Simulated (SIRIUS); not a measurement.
# TePd (P6_3/mmc) in SIRIUS: equation of state

How stiff is TePd in PBE, and what volume does it want? The cell is scaled to several volumes.

Program: SIRIUS 7.12.0. These are calculated values, not measurements. Logs are shortened: lines on timing, memory, paths and dates and some standing lists are left out, and cuts for length are marked. The log counts tension as positive stress, the text compression.

**1. Starting point**

It takes space group P6_3/mmc (No. 194, hexagonal). The conventional cell has a = 4.152 Å, b = 4.152 Å, c = 5.672 Å, α = 90.00°, β = 90.00°, γ = 120.00°. Te (site symmetry -6m2) is surrounded by 6 Pd at 2.79 Å. Pd (site symmetry -3m) is surrounded by 6 Te at 2.79 Å and 2 Pd at 2.84 Å.

**2. Equation of state, PBE, 19.90 Å³/atom (volume scaled by 0.94)**

sirius.json reads:

```json
{
  "control": {
    "processing_unit": "cpu",
    "std_evp_solver_name": "lapack",
    "gen_evp_solver_name": "lapack",
    "verbosity": 2,
    "print_forces": false,
    "ortho_rf": true,
    "use_second_variation": true,
    "rmt_max": 3.0,
    "num_bands_to_print": 24,
    "save_wf": true
  },
  "parameters": {
    "electronic_structure_method": "full_potential_lapwlo",
    "xc_functionals": ["XC_GGA_X_PBE", "XC_GGA_C_PBE"],
    "core_relativity": "dirac",
    "valence_relativity": "iora",
    "num_fv_states": 55,
    "smearing": "fermi_dirac",
    "smearing_width": 0.0018374661,
    "pw_cutoff": 20,
    "gk_cutoff": 3.48,
    "lmax_apw": 10,
    "lmax_rho": 8,
    "lmax_pot": 8,
    "num_mag_dims": 0,
    "auto_rmt": 0,
    "ngridk": [7, 7, 5],
    "shiftk": [0, 0, 0],
    "num_dft_iter": 80,
    "energy_tol": 1e-07,
    "density_tol": 1e-05,
    "use_symmetry": true
  },
  "settings": {"tol_ne": 1e-10},
  "iterative_solver": {"type": "exact"},
  "mixer": {"type": "anderson", "beta": 0.5, "max_history": 8},
  "unit_cell": {
    "lattice_vectors": [[7.6861576769, 0.0, 0.0], [-3.8430788384, 6.6564078058, 0.0], [0.0, 0.0, 10.4995346276]],
    "atom_types": ["Pd", "Te"],
    "atom_files": {"Pd": "Pd.json", "Te": "Te.json"},
    "atoms": {
      "Pd": [[0.0, 0.0, 0.5], [0.0, 0.0, 0.0]],
      "Te": [[0.6666666667, 0.3333333333, 0.75], [0.3333333333, 0.6666666667, 0.25]]
    }
  }
}
```

Pd.json reads:

```json
{
  "name": "palladium",
  "symbol": "Pd",
  "number": 46,
  "mass": 106.42,
  "rmin": 1e-06,
  "rmt": 2.53,
  "nrmt": 800,
  "rinf": 14.72,
  "core": "1s2s2p3s3p3d",
  "valence": [
    {"basis": [{"enu": 0.12, "dme": 0, "n": 0, "auto": 0}, {"enu": 0.12, "dme": 1, "n": 0, "auto": 0}]},
    {"l": 0, "n": 1, "basis": [{"enu": 0.22, "dme": 0, "n": 0, "auto": 0}]},
    {"l": 1, "n": 2, "basis": [{"enu": 0.22, "dme": 0, "n": 0, "auto": 0}]},
    {"l": 2, "n": 3, "basis": [{"enu": 0.22, "dme": 0, "n": 0, "auto": 0}]},
    {"l": 3, "n": 4, "basis": [{"enu": 0.22, "dme": 0, "n": 0, "auto": 0}]}
  ],
  "lo": [
    {"l": 0, "basis": [{"enu": 0.22, "dme": 0, "n": 0, "auto": 0}, {"enu": 0.22, "dme": 1, "n": 0, "auto": 0}]},
    {"l": 0, "basis": [{"enu": -2.75, "dme": 0, "n": 4, "auto": 1}, {"enu": -2.75, "dme": 1, "n": 4, "auto": 1}]},
    {"l": 0, "basis": [{"enu": -2.75, "dme": 1, "n": 4, "auto": 1}, {"enu": 0.22, "dme": 0, "n": 0, "auto": 0}]},
    {"l": 0, "basis": [{"enu": 0.22, "dme": 0, "n": 0, "auto": 0}, {"enu": 2.7196, "dme": 0, "n": 0, "auto": 0}]},
    {"l": 1, "basis": [{"enu": 0.22, "dme": 0, "n": 0, "auto": 0}, {"enu": 0.22, "dme": 1, "n": 0, "auto": 0}]},
    {
      "l": 1,
      "basis": [{"enu": -1.5049, "dme": 0, "n": 4, "auto": 1}, {"enu": -1.5049, "dme": 1, "n": 4, "auto": 1}]
    },
    {
      "l": 1,
      "basis": [{"enu": -1.5049, "dme": 1, "n": 4, "auto": 1}, {"enu": 0.22, "dme": 0, "n": 0, "auto": 0}]
    },
    {"l": 1, "basis": [{"enu": 0.22, "dme": 0, "n": 0, "auto": 0}, {"enu": 3.0946, "dme": 0, "n": 0, "auto": 0}]},
    {"l": 2, "basis": [{"enu": 0.22, "dme": 0, "n": 0, "auto": 0}, {"enu": 0.22, "dme": 1, "n": 0, "auto": 0}]},
    {"l": 2, "basis": [{"enu": 0.22, "dme": 1, "n": 0, "auto": 0}, {"enu": 0.22, "dme": 2, "n": 0, "auto": 0}]},
    {"l": 2, "basis": [{"enu": 0.22, "dme": 0, "n": 0, "auto": 0}, {"enu": 2.6572, "dme": 0, "n": 0, "auto": 0}]},
    {"l": 3, "basis": [{"enu": 0.22, "dme": 0, "n": 0, "auto": 0}, {"enu": 0.22, "dme": 1, "n": 0, "auto": 0}]},
    {"l": 3, "basis": [{"enu": 0.22, "dme": 0, "n": 0, "auto": 0}, {"enu": 2.9384, "dme": 0, "n": 0, "auto": 0}]}
  ],
  "free_atom": [... radial grid and density of the free atom, the start of the SCF ...]
}
```

Te.json reads:

```json
{
  "name": "tellurium",
  "symbol": "Te",
  "number": 52,
  "mass": 127.6,
  "rmin": 1e-06,
  "rmt": 2.53,
  "nrmt": 800,
  "rinf": 14.28,
  "core": "1s2s2p3s3p3d",
  "valence": [
    {"basis": [{"enu": 0.12, "dme": 0, "n": 0, "auto": 0}, {"enu": 0.12, "dme": 1, "n": 0, "auto": 0}]},
    {"l": 0, "n": 1, "basis": [{"enu": 0.1009, "dme": 0, "n": 0, "auto": 0}]},
    {"l": 1, "n": 2, "basis": [{"enu": 0.22, "dme": 0, "n": 0, "auto": 0}]},
    {"l": 2, "n": 3, "basis": [{"enu": 0.22, "dme": 0, "n": 0, "auto": 0}]},
    {"l": 3, "n": 4, "basis": [{"enu": 0.22, "dme": 0, "n": 0, "auto": 0}]}
  ],
  "lo": [
    {
      "l": 0,
      "basis": [{"enu": 0.1009, "dme": 0, "n": 0, "auto": 0}, {"enu": 0.1009, "dme": 1, "n": 0, "auto": 0}]
    },
    {
      "l": 0,
      "basis": [{"enu": -5.5639, "dme": 0, "n": 4, "auto": 1}, {"enu": -5.5639, "dme": 1, "n": 4, "auto": 1}]
    },
    {
      "l": 0,
      "basis": [{"enu": -5.5639, "dme": 1, "n": 4, "auto": 1}, {"enu": 0.1009, "dme": 0, "n": 0, "auto": 0}]
    },
    {
      "l": 0,
      "basis": [{"enu": 0.1009, "dme": 0, "n": 0, "auto": 0}, {"enu": 2.6005, "dme": 0, "n": 0, "auto": 0}]
    },
    {"l": 1, "basis": [{"enu": 0.22, "dme": 0, "n": 0, "auto": 0}, {"enu": 0.22, "dme": 1, "n": 0, "auto": 0}]},
    {
      "l": 1,
      "basis": [{"enu": -3.746, "dme": 0, "n": 4, "auto": 1}, {"enu": -3.746, "dme": 1, "n": 4, "auto": 1}]
    },
    {"l": 1, "basis": [{"enu": -3.746, "dme": 1, "n": 4, "auto": 1}, {"enu": 0.22, "dme": 0, "n": 0, "auto": 0}]},
    {"l": 1, "basis": [{"enu": 0.22, "dme": 0, "n": 0, "auto": 0}, {"enu": 3.0946, "dme": 0, "n": 0, "auto": 0}]},
    {"l": 2, "basis": [{"enu": 0.22, "dme": 0, "n": 0, "auto": 0}, {"enu": 0.22, "dme": 1, "n": 0, "auto": 0}]},
    {
      "l": 2,
      "basis": [{"enu": -1.0902, "dme": 0, "n": 4, "auto": 1}, {"enu": -1.0902, "dme": 1, "n": 4, "auto": 1}]
    },
    {
      "l": 2,
      "basis": [{"enu": -1.0902, "dme": 1, "n": 4, "auto": 1}, {"enu": 0.22, "dme": 0, "n": 0, "auto": 0}]
    },
    {"l": 2, "basis": [{"enu": 0.22, "dme": 0, "n": 0, "auto": 0}, {"enu": 3.4695, "dme": 0, "n": 0, "auto": 0}]},
    {"l": 3, "basis": [{"enu": 0.22, "dme": 0, "n": 0, "auto": 0}, {"enu": 0.22, "dme": 1, "n": 0, "auto": 0}]},
    {"l": 3, "basis": [{"enu": 0.22, "dme": 0, "n": 0, "auto": 0}, {"enu": 2.9384, "dme": 0, "n": 0, "auto": 0}]}
  ],
  "free_atom": [... radial grid and density of the free atom, the start of the SCF ...]
}
```

sirius_start.json reads:

```json
{
  "control": {
    "processing_unit": "cpu",
    "std_evp_solver_name": "lapack",
    "gen_evp_solver_name": "lapack",
    "verbosity": 1,
    "print_forces": false,
    "ortho_rf": true,
    "use_second_variation": true,
    "rmt_max": 3.0,
    "num_bands_to_print": 24,
    "save_wf": false
  },
  "parameters": {
    "electronic_structure_method": "full_potential_lapwlo",
    "xc_functionals": ["XC_LDA_X", "XC_LDA_C_PW"],
    "core_relativity": "dirac",
    "valence_relativity": "iora",
    "num_fv_states": 55,
    "smearing": "fermi_dirac",
    "smearing_width": 0.0055123983,
    "pw_cutoff": 20,
    "gk_cutoff": 2.78,
    "lmax_apw": 10,
    "lmax_rho": 8,
    "lmax_pot": 8,
    "num_mag_dims": 0,
    "auto_rmt": 0,
    "ngridk": [3, 3, 2],
    "shiftk": [0, 0, 0],
    "num_dft_iter": 30,
    "energy_tol": 0.01,
    "density_tol": 0.05,
    "use_symmetry": true
  },
  "settings": {"tol_ne": 1e-10},
  "iterative_solver": {"type": "exact"},
  "mixer": {"type": "anderson", "beta": 0.5, "max_history": 8},
  "unit_cell": {
    "lattice_vectors": [[7.6861576769, 0.0, 0.0], [-3.8430788384, 6.6564078058, 0.0], [0.0, 0.0, 10.4995346276]],
    "atom_types": ["Pd", "Te"],
    "atom_files": {"Pd": "Pd.json", "Te": "Te.json"},
    "atoms": {
      "Pd": [[0.0, 0.0, 0.5], [0.0, 0.0, 0.0]],
      "Te": [[0.6666666667, 0.3333333333, 0.75], [0.3333333333, 0.6666666667, 0.25]]
    }
  }
}
```

Potentials or basis: all-electron FP-LAPW, apw+lo standard.

Run with:

```console
OMP_NUM_THREADS=1 sirius.scf --input=sirius_start.json --output=start.json
OMP_NUM_THREADS=1 sirius.scf --input=sirius.json --output=output.json --task=1
```

Standard output:

```text
[info] SIRIUS version : 7.12.0
[info] number of MPI ranks           : 1
[info] MPI grid                      : 1 1
[info] maximum number of OMP threads : 1
[fft] FFT context for density and potential
[fft] =====================================
[fft]   plane wave cutoff                     : 20
[fft]   grid size                             : 54 54 72   total : 209952
[fft]   grid limits                           : -26 27   -26 27   -35 36
[fft]   number of G-vectors within the cutoff : 72601
[fft]   number of G-shells                    : 3556
[fft] FFT context for coarse grid
[fft] =====================================
[fft]   plane wave cutoff                     : 6.96
[fft]   grid size                             : 20 20 27   total : 10800
[fft]   grid limits                           : -9 10   -9 10   -13 13
[fft]   number of G-vectors within the cutoff : 3101
[fft]   number of G-shells                    : 199
[unit cell] lattice vectors
[unit cell]   a1 :       7.6861576769      0.0000000000      0.0000000000
[unit cell]   a2 :      -3.8430788384      6.6564078058      0.0000000000
[unit cell]   a3 :       0.0000000000      0.0000000000     10.4995346276
[unit cell] reciprocal lattice vectors
[unit cell]   b1 :       0.8174676570      0.4719651718     -0.0000000000
[unit cell]   b2 :       0.0000000000      0.9439303436      0.0000000000
[unit cell]   b3 :       0.0000000000     -0.0000000000      0.5984251236
[unit cell] unit cell volume :       537.17929007 [a.u.^3]
[unit cell] 1/sqrt(omega)    :         0.04314598
[unit cell] MT volume        :       271.33771548 (50.51%)
[unit cell] IT volume        :       265.84157459 (49.49%)
[unit cell] number of atom types : 2
[unit cell] type id : 0 symbol : Pd mt_radius :   2.530000 num_atoms : 2
[unit cell] type id : 1 symbol : Te mt_radius :   2.530000 num_atoms : 2
[unit cell] total number of atoms : 4
[... 390 lines left out ...]
[diagonalize] ...
[diagonalize] ik:   19   -5.577087   -5.577087   -3.740652   -3.740651   -3.740354   -3.740354   -3.740353   -3.740353   -2.787103   -2.786913   -1.530456   -1.530388   -1.530339   -1.530216   -1.530159   -1.527998   -1.070212   -1.070150   -1.070139   -1.070021   -1.069943   -1.069862   -1.069820   -1.069760
[diagonalize] ik:   20   -5.577087   -5.577087   -3.740652   -3.740652   -3.740353   -3.740353   -3.740353   -3.740353   -2.787104   -2.786914   -1.530410   -1.530378   -1.530346   -1.530172   -1.530145   -1.528000   -1.070190   -1.070154   -1.070140   -1.069994   -1.069954   -1.069887   -1.069790   -1.069788
[diagonalize] ik:   21   -5.577087   -5.577087   -3.740652   -3.740651   -3.740353   -3.740353   -3.740353   -3.740353   -2.787103   -2.786913   -1.530441   -1.530392   -1.530339   -1.530201   -1.530161   -1.527998   -1.070198   -1.070171   -1.070134   -1.069989   -1.069924   -1.069845   -1.069804   -1.069766
[diagonalize] ik:   22   -5.577087   -5.577087   -3.740652   -3.740651   -3.740354   -3.740354   -3.740353   -3.740353   -2.787102   -2.786913   -1.530456   -1.530398   -1.530338   -1.530216   -1.530169   -1.527996   -1.070204   -1.070161   -1.070138   -1.069985   -1.069909   -1.069839   -1.069828   -1.069765
[diagonalize] ik:   23   -5.577087   -5.577087   -3.740651   -3.740651   -3.740353   -3.740353   -3.740353   -3.740353   -2.787102   -2.786912   -1.530442   -1.530417   -1.530337   -1.530204   -1.530183   -1.527996   -1.070181   -1.070171   -1.070146   -1.069953   -1.069877   -1.069826   -1.069799   -1.069796
[generate_core_charge_density] atom class : 0
[generate_core_charge_density]   n,l,k : 1 0 1  energy :        -887.27922619
[generate_core_charge_density]   n,l,k : 2 0 1  energy :        -129.21941049
[generate_core_charge_density]   n,l,k : 2 1 1  energy :        -119.83186392
[generate_core_charge_density]   n,l,k : 2 1 2  energy :        -113.97341674
[generate_core_charge_density]   n,l,k : 3 0 1  energy :         -23.01305921
[generate_core_charge_density]   n,l,k : 3 1 1  energy :         -19.30839783
[generate_core_charge_density]   n,l,k : 3 1 2  energy :         -18.28724856
[generate_core_charge_density]   n,l,k : 3 2 2  energy :         -11.72966774
[generate_core_charge_density]   n,l,k : 3 2 3  energy :         -11.52605809
[generate_core_charge_density] atom class : 1
[generate_core_charge_density]   n,l,k : 1 0 1  energy :       -1161.14877340
[... 35 lines left out ...]
[find] valence_eval_sum               :    -112.71036237
[find] core_eval_sum                  :  -14166.94455331
[find] kinetic energy                 :   24911.52931589
[find] enuc                           :  -28781.01298335
[find] <rho|V^{XC}>                   :    -836.34781150
[find] <rho|E^{XC}>                   :    -640.91654782
[find] <mag|B^{XC}>                   :       0.00000000
[find] <rho|V^{H}>                    :  -38354.83642007
[find] smearing (-TS)                 :      -0.00065500
[find] SCF correction                 :       0.00001973
[find] Total energy                   :  -23687.81840559 (Ha),  -47375.63681118 (Ry)
[find] Free energy (E-TS)             :  -23687.81906059 (Ha),  -47375.63812117 (Ry)
[find] band gap (eV)                  :       0.00000000
[find] Efermi                         :       0.33190449
[find] iteration : 8, RMS (target) : 1.9077e-06 (1.0000e-05) , energy difference (target) : -3.5310e-08 (1.0000e-07)
[find] converged after 9 SCF iterations!
[find] Charges and magnetic moments
[find] --------------------------------------------------------------------------------
[find] atom      charge    core leakage
[find] --------------------------------------------------------------------------------
[find]    0   45.116806    7.658321e-09
[find]    1   45.116806    7.658321e-09
[find]    2   49.797907    9.074039e-12
[find]    3   49.797907    9.074039e-12
[find] total core leakage    : 1.53347905e-08
[find] interstitial charge   : 6.170566
[find] total charge          : 195.999993
[find] Energy
[find] --------------------------------------------------------------------------------
[find] valence_eval_sum               :    -112.71036237
[find] core_eval_sum                  :  -14166.94455331
[find] kinetic energy                 :   24911.52931589
[find] enuc                           :  -28781.01298335
[find] <rho|V^{XC}>                   :    -836.34781150
[find] <rho|E^{XC}>                   :    -640.91654782
[find] <mag|B^{XC}>                   :       0.00000000
[find] <rho|V^{H}>                    :  -38354.83642007
[find] smearing (-TS)                 :      -0.00065500
[find] SCF correction                 :       0.00001973
[find] Total energy                   :  -23687.81840559 (Ha),  -47375.63681118 (Ry)
[find] Free energy (E-TS)             :  -23687.81906059 (Ha),  -47375.63812117 (Ry)
[find] band gap (eV)                  :       0.00000000
[find] Efermi                         :       0.33190449
```

Wall time 2.7 min (1 thread of Arm Neoverse V1, shared host); peak memory 0.68 GiB.

Results:

- Free energy: -644578.3938 eV
- Band gap on the k mesh: none (metal or under the smearing width)
- All electrons inside the program's atomic spheres: Te 49.80; Pd 45.12 (radii Pd 2.53, Te 2.53 bohr)

[end of part 1 of 4]
